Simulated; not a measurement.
# One relaxed cell of LaAgSO at several levels

A database entry relaxed whole under r2SCAN at zero pressure (P4/nmm, No. 129):

```yaml
crystal:
  lattice:
    - [4.06727, 0.00000, 0.00000]
    - [0.00000, 4.06727, 0.00000]
    - [0.00000, 0.00000, 9.10871]
  atoms:
    - { symbol: La, position: [0.50000, 0.00000, 0.13526] }
    - { symbol: La, position: [0.00000, 0.50000, 0.86474] }
    - { symbol: Ag, position: [0.00000, 0.00000, 0.50000] }
    - { symbol: Ag, position: [0.50000, 0.50000, 0.50000] }
    - { symbol: S, position: [0.50000, 0.00000, 0.69214] }
    - { symbol: S, position: [0.00000, 0.50000, 0.30786] }
    - { symbol: O, position: [0.00000, 0.00000, 0.00000] }
    - { symbol: O, position: [0.50000, 0.50000, 0.00000] }
```

Its volume is 18.84 Å³ an atom, +0.5 % against the entry's 18.74, a cell as deposited in COD (1999).

Single points on this cell with plane-wave PAW DFT (r2SCAN 500 eV, hybrids 420 eV; fermi-dirac occupations of width 0.020 eV; no moments): r2SCAN on a 8×8×4 Γ-centred mesh; r2SCAN with spin-orbit coupling on a 6×6×4 Γ-centred mesh; HSE06 on a 6×6×2 Γ-centred mesh; PBE0 on a 6×6×2 Γ-centred mesh.

Question: How do gap, pressure and charges move from level to level?

Answer: The runs give:

| level | gap (eV), or kind | pressure (GPa) | Bader charge of La (e) | Bader charge of Ag (e) | Bader charge of S (e) | Bader charge of O (e) |
| --- | --- | --- | --- | --- | --- | --- |
| r2SCAN | 1.77 | 0.0 | +2.07 | +0.31 | -1.04 | -1.34 |
| r2SCAN with spin-orbit coupling | 1.76 | 0.0 | +2.07 | +0.31 | -1.04 | -1.34 |
| HSE06 | 2.38 | -0.4 | +2.12 | +0.30 | -1.04 | -1.37 |
| PBE0 | 3.07 | -0.4 | +2.12 | +0.30 | -1.05 | -1.38 |

Under r2SCAN the gap is 1.77 eV, over mesh and band path. HSE06 moves it by +0.60 eV and PBE0 by +1.29 eV; PBE0 keeps its exact exchange at long range, which widens the gap over HSE06's by 0.69 eV on their common mesh. Spin-orbit coupling moves the r2SCAN gap by -0.01 eV. The charge on La goes from +2.07 to +2.12 e under HSE06.

Caveats: the relaxation kept the start's symmetry; HSE06 is read on its mesh and at the zone's corners, PBE0 on its mesh alone; hybrid pressures are good to a few tenths of a GPa; pressure is positive in compression.

Timing: 5 timed runs behind this (inputs of 8 atoms) needed 28 s to 3.2 min of wall time each (median 77 s), on 2 threads of AMD EPYC 9R45 (Zen 5). Launch command: `dft run input.yaml --threads 2 --pin off --max-ram 5632MiB --backend cpu --events-out ev --progress --plain --runs-dir out`. The hosts were shared, so the times are rough. The program was a development build.
